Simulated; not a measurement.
# Te2Pd: energies, forces and stress near the listed structure

A set of self-consistent runs on Te2Pd under swapped elements, distortions that keep the symmetry, other functionals, to map its energy surface near the listed cell.

The COD entry's cell or inner coordinates are ideal or old and differ from later refinements, so a difference from it is no clean test against experiment.

Program: an electronic-structure code. Level of theory: DFT PBE, scalar-relativistic, plane waves, PAW. These are calculated values, not measurements.

2 further runs of the same task are left out: 1 that didn't finish, 1 set aside as unsound or not needed.

### Step 1. The starting structure

The structure is trigonal, space group P-3m1 (No. 164). Conventional cell: a = 4.028 Å, b = 4.028 Å, c = 5.118 Å, α = 90.00°, β = 90.00°, γ = 120.00°. Te (site symmetry 3m) is surrounded by 3 Pd at 2.65 Å. Pd (site symmetry -3m) has 6 Te at 2.65 Å as nearest neighbours.

Coordinates:

```xyz
3
Lattice="4.0280 0.0000 0.0000 -2.0140 3.4884 0.0000 0.0000 0.0000 5.1180" Properties=species:S:1:pos:R:3 pbc="T T T"
Te    0.0000    2.3256    1.2795
Te    2.0140    1.1628    3.8385
Pd    0.0000    0.0000    0.0000
```

The structure comes from the Crystallography Open Database.

### Step 2. A distortion that keeps the symmetry

Against the listed cell: strain xx, yy, zz, yz, xz, xy = +2.8, +2.8, +1.3, +0.0, +0.0, +0.0 %; atoms moved by 0.03 Å root mean square, at most 0.04 Å.

input.yaml

```yaml
crystal:
  lattice:
    - [4.1419922546, 0.0, 0.0]
    - [-2.0709961273, 3.5870705148, 0.0]
    - [0.0, 0.0, 5.1860694]
  atoms:
    - { symbol: Te, position: [0.3333333333, 0.6666666667, 0.2428209562] }
    - { symbol: Te, position: [0.6666666667, 0.3333333333, 0.7571790438] }
    - { symbol: Pd, position: [0.0, 0.0, 0.0] }
basis:
  ecutwfc: 420
kpoints:
  mp_grid: { grid: [12, 12, 8] }
hamiltonian:
  xc: pbe
scf:
  occupations: { method: gaussian, width: 0.1 }
output:
  forces: true
  stress: true
  eigenvalues: true
  populations: true
```

Launch:

```sh
dft run input.yaml --threads 1 --pin off --max-ram 1331MiB --backend cpu --events-out ev --progress --plain --runs-dir out
```

Standard output, cut to the lines that bear on the results:

```text
Warning: RAYON_NUM_THREADS=1 ignored (pool sized by the plan → 1); use --threads N
[...]
Pseudopotentials: kind: paw
Pseudopotential: Te, paw, valence charge 16, recommended cutoff 420 eV (normal), Te.paw
Pseudopotential: Pd, paw, valence charge 18, recommended cutoff 420 eV (normal), Pd.paw
Functional definition: PBE
[...]
Crystal: 3 atoms, lattice volume = 77.053 Å³
Basis set: ecut = 420 eV, 1481 PW (Γ), exchange–correlation on 60×60×72 points (8 copies of the dense FFT grid, shifted against one another)
Bands: 30, of which v1, the nominal top of the filled ones, is band 25 counted from 1 (24 counted from 0)
Symmetry: 12 space group operations
Space group: P-3m1 (ITA 164), of the structure as read, at distance tolerance 4.3e-5 Å
k-points: 131 of 1152
[...]
SCF iter   1: F=—  HF=-20933.685634 eV  |F-HF|=—  |Δ(HF+E_count)|=         —  Δρ=2.46e-3  dr2=7.77e-3  ethr=1.77e-3  ⟨swp⟩=6.3  Hψ=16982  notcnv=0
[...]
SCF iter   6: F=-20933.686258 eV  HF=-20933.686258 eV  |F-HF|=3.06e-9  |Δ(HF+E_count)|=   1.34e-7  Δρ=6.41e-6  dr2=3.10e-8  ethr=2.00e-10  ⟨swp⟩=6.8  Hψ=19665  notcnv=0
[...]
SCF converged after 6 iterations
Free energy (F): -20933.686258 eV
[...]
E sigma→0 (E₀):  -20933.681733 eV
Entropy (-TS):   -0.009049 eV (-3.016 meV/atom)
Fermi energy:    12.016068 eV
[...]
--- Forces (eV/Å), atoms counted from 1 ---
  atom   1  Te    -0.00000000    -0.00000000     0.70333854
  atom   2  Te    -0.00000000     0.00000000    -0.70333854
  atom   3  Pd    -0.00000000    -0.00000000     0.00000000
[...]
--- Stress (GPa, compression-positive) ---
        1.520327      -0.000000      -0.000000
        0.000000       1.520327       0.000000
       -0.000000       0.000000       2.523622
  P = ⅓ Tr σ = 1.8548 GPa (18.548 kbar)
--- Band table (eV; the first three rows and the last of 131) ---
[...]
--- Löwdin populations: 3 sites ---
  site symbol       q [e]
     0     Te     16.2422
     1     Te     16.2422
     2     Pd     17.2087
  spilling = 0.006137 (of n_electrons = 50.000000)
```

Run time: 37 s. Hardware: 1 thread of an x86-64 CPU, shared host; peak memory 0.5 GiB.

Site by site:

| atom | Löwdin electrons |
| --- | --- |
| Te1 | 16.24 |
| Te2 | 16.24 |
| Pd3 | 17.21 |

The Löwdin counts miss 0.31 of the 50 electrons, which the atomic orbitals do not span, so they are no charges.

### Step 3. Another functional, on a distorted cell: r2SCAN

The change: strain xx, yy, zz, yz, xz, xy = +1.6, +1.6, -4.4, +0.0, +0.0, +0.0 %; atoms moved by 0.10 Å root mean square, at most 0.12 Å.

input.yaml

```yaml
crystal:
  lattice:
    - [4.0914408564, 0.0, 0.0]
    - [-2.0457204282, 3.5432917197, 0.0]
    - [0.0, 0.0, 4.8915285]
  atoms:
    - { symbol: Te, position: [0.3333333333, 0.6666666667, 0.226069854] }
    - { symbol: Te, position: [0.6666666667, 0.3333333333, 0.773930146] }
    - { symbol: Pd, position: [0.0, 0.0, 0.0] }
basis:
  ecutwfc: 500
kpoints:
  mp_grid: { grid: [12, 12, 8] }
hamiltonian:
  xc: r2scan
scf:
  occupations: { method: gaussian, width: 0.1 }
output:
  forces: true
  stress: true
  eigenvalues: true
```

Launch:

```sh
dft run input.yaml --threads 1 --pin off --max-ram 1331MiB --backend cpu --events-out ev --progress --plain --runs-dir out
```

Standard output, cut to the lines that bear on the results:

```text
Warning: RAYON_NUM_THREADS=1 ignored (pool sized by the plan → 1); use --threads N
[...]
[... 1 set-up line as earlier in the session ...]
Pseudopotential: Te, paw, valence charge 16, recommended cutoff 500 eV (meta_gga), Te.paw
Pseudopotential: Pd, paw, valence charge 18, recommended cutoff 500 eV (meta_gga), Pd.paw
Functional definition: r2SCAN
[...]
Crystal: 3 atoms, lattice volume = 70.913 Å³
Basis set: ecut = 500 eV, 1847 PW (Γ), exchange–correlation on 120×120×144 points (64 copies of the dense FFT grid, shifted against one another)
Bands: 30, of which v1, the nominal top of the filled ones, is band 25 counted from 1 (24 counted from 0)
[... 1 set-up line as earlier in the session ...]
Space group: P-3m1 (ITA 164), of the structure as read, at distance tolerance 4.1e-5 Å
k-points: 131 of 1152
[...]
SCF iter   1: F=—  HF=-20975.794136 eV  |F-HF|=—  |Δ(HF+E_count)|=         —  Δρ=6.58e-3  dr2=1.66e-2  dr2_τ=1.97e-2  ethr=1.77e-3  ⟨swp⟩=6.3  Hψ=17090  notcnv=0
[...]
SCF iter   6: F=-20975.823106 eV  HF=-20975.823106 eV  |F-HF|=1.08e-7  |Δ(HF+E_count)|=   8.71e-7  Δρ=1.26e-5  dr2=9.23e-8  dr2_τ=4.17e-9  ethr=2.00e-10  ⟨swp⟩=7.7  Hψ=21070  notcnv=0
[...]
SCF converged after 6 iterations
Free energy (F): -20975.823106 eV
[...]
E sigma→0 (E₀):  -20975.820039 eV
Entropy (-TS):   -0.006134 eV (-2.045 meV/atom)
Fermi energy:    13.713005 eV
[...]
--- Forces (eV/Å), atoms counted from 1 ---
  atom   1  Te     0.00000000    -0.00000000     2.49333729
  atom   2  Te    -0.00000000     0.00000000    -2.49333729
  atom   3  Pd    -0.00000000    -0.00000000     0.00000000
[...]
--- Stress (GPa, compression-positive) ---
       12.526842      -0.000000       0.000000
       -0.000000      12.526842       0.000000
        0.000000      -0.000000      12.826663
  P = ⅓ Tr σ = 12.6268 GPa (126.268 kbar)
--- Band table (eV; the first three rows and the last of 131) ---
[...]
```

Run time: 59 s. Hardware: 1 thread of an x86-64 CPU, shared host; peak memory 0.69 GiB.

### Step 4. Substitution of an element, cell strained: Pd → Pt, first probe

The change: Pt takes all sites of Pd, and lengths are scaled by 0.996 as a first guess of the size; strain xx, yy, zz, yz, xz, xy = +0.7, +0.7, -0.8, +0.0, +0.0, +0.0 %; atoms moved by 0.06 Å root mean square, at most 0.07 Å.

input.yaml

```yaml
crystal:
  lattice:
    - [4.038201666, 0.0, 0.0]
    - [-2.019100833, 3.4971852284, 0.0]
    - [0.0, 0.0, 5.0545254541]
  atoms:
    - { symbol: Te, position: [0.3333333333, 0.6666666667, 0.2643580876] }
    - { symbol: Te, position: [0.6666666667, 0.3333333333, 0.7356419124] }
    - { symbol: Pt, position: [0.0, 0.0, 0.0] }
basis:
  ecutwfc: 420
kpoints:
  mp_grid: { grid: [6, 6, 4] }
hamiltonian:
  xc: pbe
scf:
  occupations: { method: gaussian, width: 0.1 }
output:
  forces: true
  stress: true
  eigenvalues: true
```

Launch:

```sh
dft run input.yaml --threads 1 --pin off --max-ram 1331MiB --backend cpu --events-out ev --progress --plain --runs-dir out
```

Standard output, cut to the lines that bear on the results:

```text
[...]
SCF converged after 6 iterations
Free energy (F): -26484.002525 eV
[...]
E sigma→0 (E₀):  -26484.000657 eV
Entropy (-TS):   -0.003736 eV (-1.245 meV/atom)
Fermi energy:    14.347769 eV
[...]
--- Forces (eV/Å), atoms counted from 1 ---
  atom   1  Te     0.00000000    -0.00000000     0.21062322
  atom   2  Te    -0.00000000     0.00000000    -0.21062322
  atom   3  Pt    -0.00000000    -0.00000000     0.00000000
[...]
--- Stress (GPa, compression-positive) ---
        5.971041      -0.000000       0.000000
       -0.000000       5.971041      -0.000000
       -0.000000      -0.000000       6.331683
  P = ⅓ Tr σ = 6.0913 GPa (60.913 kbar)
--- Band table (eV; the first three rows and the last of 24) ---
[...]
```

Wall time 5.6 s (1 thread of an x86-64 CPU, shared host); peak memory 0.37 GiB.

### Step 5. Substitution of an element, cell strained: Pd → Pt

Edit input.yaml of step 4 so:

```diff
@@ -12,3 +12,3 @@
 kpoints:
-  mp_grid: { grid: [6, 6, 4] }
+  mp_grid: { grid: [12, 12, 8] }
 hamiltonian:
```

Launch:

```sh
dft run input.yaml --threads 1 --pin off --max-ram 1331MiB --backend cpu --events-out ev --progress --plain --runs-dir out
```

Standard output, cut to the lines that bear on the results:

```text
Warning: RAYON_NUM_THREADS=1 ignored (pool sized by the plan → 1); use --threads N
[...]
[... 2 set-up lines as earlier in the session ...]
Pseudopotential: Pt, paw, valence charge 18, recommended cutoff 420 eV (normal), Pt.paw
[... 1 set-up line as earlier in the session ...]
[...]
Crystal: 3 atoms, lattice volume = 71.382 Å³
Basis set: ecut = 420 eV, 1397 PW (Γ), exchange–correlation on 54×54×72 points (8 copies of the dense FFT grid, shifted against one another)
Bands: 30, of which v1, the nominal top of the filled ones, is band 25 counted from 1 (24 counted from 0)
[... 2 set-up lines as earlier in the session ...]
k-points: 131 of 1152
[...]
SCF iter   1: F=—  HF=-26484.008686 eV  |F-HF|=—  |Δ(HF+E_count)|=         —  Δρ=3.11e-3  dr2=7.05e-3  ethr=1.77e-3  ⟨swp⟩=6.1  Hψ=16700  notcnv=0
[...]
SCF iter   7: F=-26484.008031 eV  HF=-26484.008031 eV  |F-HF|=1.07e-8  |Δ(HF+E_count)|=   7.04e-8  Δρ=3.47e-6  dr2=1.28e-8  ethr=2.00e-10  ⟨swp⟩=8.3  Hψ=16945  notcnv=0
[...]
SCF converged after 7 iterations
Free energy (F): -26484.008031 eV
[...]
E sigma→0 (E₀):  -26484.004710 eV
Entropy (-TS):   -0.006643 eV (-2.214 meV/atom)
Fermi energy:    14.324471 eV
[...]
--- Forces (eV/Å), atoms counted from 1 ---
  atom   1  Te     0.00000000    -0.00000000     0.26839469
  atom   2  Te    -0.00000000     0.00000000    -0.26839469
  atom   3  Pt     0.00000000    -0.00000000     0.00000000
[...]
--- Stress (GPa, compression-positive) ---
        6.104397      -0.000000       0.000000
       -0.000000       6.104397      -0.000000
       -0.000000      -0.000000       5.886668
  P = ⅓ Tr σ = 6.0318 GPa (60.318 kbar)
--- Band table (eV; the first three rows and the last of 131) ---
[...]
```

It took 26 s on 1 thread of an x86-64 CPU, shared host; peak memory 0.5 GiB.

### Step 6. A distortion that keeps the symmetry

What differs from the listed cell: strain xx, yy, zz, yz, xz, xy = -0.1, -0.1, -1.6, +0.0, +0.0, +0.0 %; atoms moved by 0.25 Å root mean square, at most 0.31 Å.

input.yaml

```yaml
crystal:
  lattice:
    - [4.0227634588, 0.0, 0.0]
    - [-2.0113817294, 3.4838153487, 0.0]
    - [0.0, 0.0, 5.0345766]
  atoms:
    - { symbol: Te, position: [0.3333333333, 0.6666666667, 0.190174635] }
    - { symbol: Te, position: [0.6666666667, 0.3333333333, 0.809825365] }
    - { symbol: Pd, position: [0.0, 0.0, 0.0] }
basis:
  ecutwfc: 420
kpoints:
  mp_grid: { grid: [12, 12, 8] }
hamiltonian:
  xc: pbe
scf:
  occupations: { method: gaussian, width: 0.1 }
output:
  forces: true
  stress: true
  eigenvalues: true
  populations: true
  write_density: true
  write_potential: true
  elf: true
  volumetric_format: npy
```

Launch:

```sh
dft run input.yaml --threads 1 --pin off --max-ram 1331MiB --backend cpu --events-out ev --progress --plain --runs-dir out
```

Standard output, cut to the lines that bear on the results:

```text
Warning: RAYON_NUM_THREADS=1 ignored (pool sized by the plan → 1); use --threads N
[...]
[... 4 set-up lines as earlier in the session ...]
[...]
Crystal: 3 atoms, lattice volume = 70.557 Å³
Basis set: ecut = 420 eV, 1397 PW (Γ), exchange–correlation on 54×54×72 points (8 copies of the dense FFT grid, shifted against one another)
Bands: 30, of which v1, the nominal top of the filled ones, is band 25 counted from 1 (24 counted from 0)
[... 2 set-up lines as earlier in the session ...]
k-points: 131 of 1152
[...]
SCF iter   1: F=—  HF=-20931.700166 eV  |F-HF|=—  |Δ(HF+E_count)|=         —  Δρ=4.48e-3  dr2=6.46e-3  ethr=1.77e-3  ⟨swp⟩=6.4  Hψ=17257  notcnv=0
[...]
SCF iter   6: F=-20931.698763 eV  HF=-20931.698763 eV  |F-HF|=7.00e-9  |Δ(HF+E_count)|=   1.37e-7  Δρ=5.10e-6  dr2=1.48e-8  ethr=2.00e-10  ⟨swp⟩=12.3  Hψ=28272  notcnv=0
[...]
SCF converged after 6 iterations
Free energy (F): -20931.698763 eV
[...]
E sigma→0 (E₀):  -20931.696769 eV
Entropy (-TS):   -0.003989 eV (-1.330 meV/atom)
Fermi energy:    14.177056 eV
[...]
--- Forces (eV/Å), atoms counted from 1 ---
  atom   1  Te     0.00000000     0.00000000     4.90788437
  atom   2  Te    -0.00000000    -0.00000000    -4.90788437
  atom   3  Pd    -0.00000000     0.00000000     0.00000000
[...]
--- Stress (GPa, compression-positive) ---
       33.694617      -0.000000       0.000000
       -0.000000      33.694617       0.000000
        0.000000      -0.000000      21.180596
  P = ⅓ Tr σ = 29.5233 GPa (295.233 kbar)
--- Band table (eV; the first three rows and the last of 131) ---
[...]
--- Löwdin populations: 3 sites ---
  site symbol       q [e]
     0     Te     16.1813
     1     Te     16.1813
     2     Pd     17.2589
  spilling = 0.007572 (of n_electrons = 50.000000)
```

It took 35 s on 1 thread of an x86-64 CPU, shared host; peak memory 0.49 GiB.

Per atom:

| atom | Löwdin electrons |
| --- | --- |
| Te1 | 16.18 |
| Te2 | 16.18 |
| Pd3 | 17.26 |

The Löwdin counts miss 0.38 of the 50 electrons, which the atomic orbitals do not span, so they are no charges.

Density in a lattice plane of the grid's cell (edges 4.02 and 5.03 Å, at 0.000 of the third edge), which holds Pd.

Values in e/Å³, 12 rows by 10 columns:
```
10.25  6.20  1.17  0.39  0.32  0.32  0.32  0.39  1.17  6.20
 1.83  1.05  0.43  0.31  0.33  0.35  0.33  0.31  0.43  1.05
 0.25  0.22  0.18  0.21  0.27  0.30  0.27  0.21  0.18  0.22
 0.07  0.07  0.09  0.12  0.17  0.19  0.17  0.12  0.08  0.07
 0.03  0.03  0.04  0.06  0.09  0.10  0.09  0.06  0.04  0.03
 0.02  0.02  0.03  0.04  0.06  0.07  0.06  0.04  0.03  0.02
 0.03  0.03  0.04  0.06  0.09  0.10  0.09  0.06  0.04  0.03
 0.07  0.07  0.08  0.12  0.17  0.19  0.17  0.12  0.09  0.07
 0.25  0.22  0.18  0.21  0.27  0.30  0.27  0.21  0.18  0.22
 1.83  1.05  0.43  0.31  0.33  0.35  0.33  0.31  0.43  1.05
10.25  6.20  1.17  0.39  0.32  0.32  0.32  0.39  1.17  6.20
13.93 10.38  2.10  0.44  0.31  0.30  0.31  0.44  2.10 10.38
```
Columns run along the first of these edges and rows up along the second, over one cell in 10 and 12 even steps from the bottom left corner. Atoms in the plane (fractional): Pd at (0.00, 0.00).

ELF in the same plane.

Values, 12 rows by 10 columns:
```
0.48 0.52 0.34 0.29 0.39 0.38 0.39 0.29 0.34 0.52
0.46 0.37 0.25 0.40 0.46 0.43 0.46 0.40 0.25 0.37
0.25 0.23 0.28 0.44 0.52 0.51 0.52 0.44 0.28 0.23
0.17 0.17 0.22 0.37 0.51 0.55 0.51 0.37 0.22 0.17
0.05 0.06 0.08 0.16 0.26 0.30 0.26 0.16 0.09 0.06
0.02 0.02 0.04 0.06 0.10 0.11 0.10 0.06 0.04 0.02
0.05 0.06 0.09 0.16 0.26 0.30 0.26 0.16 0.08 0.06
0.17 0.17 0.22 0.37 0.51 0.55 0.51 0.37 0.22 0.17
0.25 0.23 0.28 0.44 0.52 0.51 0.52 0.44 0.28 0.23
0.46 0.37 0.25 0.40 0.46 0.43 0.46 0.40 0.25 0.37
0.48 0.52 0.34 0.29 0.39 0.38 0.39 0.29 0.34 0.52
0.22 0.48 0.42 0.24 0.33 0.33 0.33 0.24 0.42 0.48
```
Columns run along the first of these edges and rows up along the second, over one cell in 10 and 12 even steps from the bottom left corner. Atoms in the plane (fractional): Pd at (0.00, 0.00).

Both are smooth fields of the valence electrons: close to the nuclei they are not physical.

The highest ELF values outside the cores: 0.77 beside Te, off the lines to its neighbours, 1.4 Å from Te.

### Step 7. All points side by side

| step | case | energy (meV/atom) | pressure (GPa) | largest force (eV/Å) | gap on the mesh (eV) |
| --- | --- | --- | --- | --- | --- |
| 2 | a distortion that keeps the symmetry | +0.0 | 1.9 | 0.70 | 0.00 |
| 3 | another functional, on a distorted cell: r2SCAN | n/a | 12.6 | 2.49 | 0.00 |
| 5 | substitution of an element, cell strained: Pd → Pt | n/a | 6.0 | 0.27 | 0.00 |
| 6 | a distortion that keeps the symmetry | +661.7 | 29.5 | 4.91 | 0.00 |

Energies are counted from step 2, with the smearing taken to zero. Other atoms or functionals have another zero of energy (n/a). A gap of 0.00 means none on the mesh at this level.

In words: Among the distorted cells of the listed formula and level the largest force, 4.91 eV/Å, comes in step 6, shared by 2 atoms. The distorted cells of the listed formula and level show no gap on the mesh. Spin-orbit coupling is left out for Pt, Te.
